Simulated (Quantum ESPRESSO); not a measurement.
Runs of Quantum ESPRESSO 7.5 on TaC. Symmetry: Fm-3m, No. 225, cubic system. The conventional cell has a = 4.446 Å, b = 4.446 Å, c = 4.446 Å, α = 90.00°, β = 90.00°, γ = 90.00°. Ta (site symmetry m-3m) is surrounded by 6 C at 2.22 Å. C (site symmetry m-3m) is surrounded by 6 Ta at 2.22 Å. 

| task | level | potentials or basis | U | cell | cutoff (eV) | hubbard projectors | form of the LDA correlation | mixing beta | most ionic steps | forc conv thr | gap on the mesh (eV) | pressure (GPa) |
| --- | --- | --- | --- | --- | --- | --- | --- | --- | --- | --- | --- | --- |
| single point | LDA+U | SSSP 1.3 efficiency PBE | Ta d U = 4 eV | as given | 748 | ortho-atomic | PZ81 | 0.3 | - | - | none | (b) |
| relaxation of cell and atoms | LDA | PseudoDojo 0.4.1 SR LDA standard | - | relaxed to 0.3 kbar | 1116 | - | PW92 | 0.5 | 40 | 0.0004 Ry/bohr | none | 0.0 |
| single point | LDA | SSSP 1.3 efficiency PBE | - | as given | 748 | ortho-atomic | PZ81 | 0.5 | - | - | none | -6.3 |
| single point | LDA+U | SSSP 1.3 efficiency PBE | Ta d U = 1 eV | as given | 748 | ortho-atomic | PZ81 | 0.3 | - | - | none | -5.5 |
| single point | LDA+U | SSSP 1.3 efficiency PBE | Ta d U = 3 eV | as given | 748 | ortho-atomic | PZ81 | 0.3 | - | - | none | -3.9 |
| single point | LDA+U | SSSP 1.3 efficiency PBE | Ta d U = 6 eV | as given | 748 | ortho-atomic | PZ81 | 0.3 | - | - | none | -1.0 |
| relaxation of cell and atoms | LDA | PseudoDojo 0.4.1 SR LDA stringent | - | relaxed to 0.3 kbar | 1796 | - | PW92 | 0.5 | 40 | 0.0004 Ry/bohr | none | 0.0 |
| relaxation of cell and atoms | LDA | GBRV 1.5 LDA | - | relaxed to 0.3 kbar | 762 | - | PZ81 | 0.5 | 40 | 0.0004 Ry/bohr | none | 0.0 |
| relaxation of cell and atoms | LDA | JTH 2.0 LDA | - | relaxed to 0.3 kbar | 612 | - | PW92 | 0.5 | 40 | 0.0004 Ry/bohr | none | 0.0 |
| single point | LDA+U | SSSP 1.3 efficiency PBE | Ta d U = 2 eV | as given | 748 | ortho-atomic | PZ81 | 0.3 | - | - | none | (a) |
| single point | LDA+U | SSSP 1.3 efficiency PBE | Ta d U = 8 eV | as given | 748 | ortho-atomic | PZ81 | 0.3 | - | - | none | 1.2 |
| single point | LDA+U | SSSP 1.3 efficiency PBE | Ta d U = 5 eV | as given | 748 | ortho-atomic | PZ81 | 0.3 | - | - | none | -2.0 |

Alike in all rows: no spin polarisation; k mesh 10 × 10 × 10; smearing fermi-dirac 0.05 eV.

**Question.** Estimate the missing entries.

**Answer.** (a) -4.7; (b) -3.0.

Caveats: the potentials were made for another functional, which shifts forces and pressure (some runs); U without spin polarisation on a metal has little footing (some runs); the U is typed as a test and isn't derived for this compound (some runs); the cutoff is low for these files, which shifts pressure and relaxed volume (some runs).

A k mesh can miss the band edges, and the runs leave out spin-orbit coupling on Ta.

A gap of «none» marks a metal or a gap under the smearing width.

The runs don't all hold the same shells in valence.

Wall times with 2 atoms in the input: LDA single point, 18 s; LDA+U single point (7 runs), 20 to 26 s each; LDA cell relaxation (4 runs), 42 s to 5.3 min each. They ran on one thread of Arm Neoverse V1. Launch command of the longest: `OMP_NUM_THREADS=1 pw.x -in pw.in > pw.out`. The times give a sense of scale, and aren't a controlled comparison. The hosts were shared with other jobs.
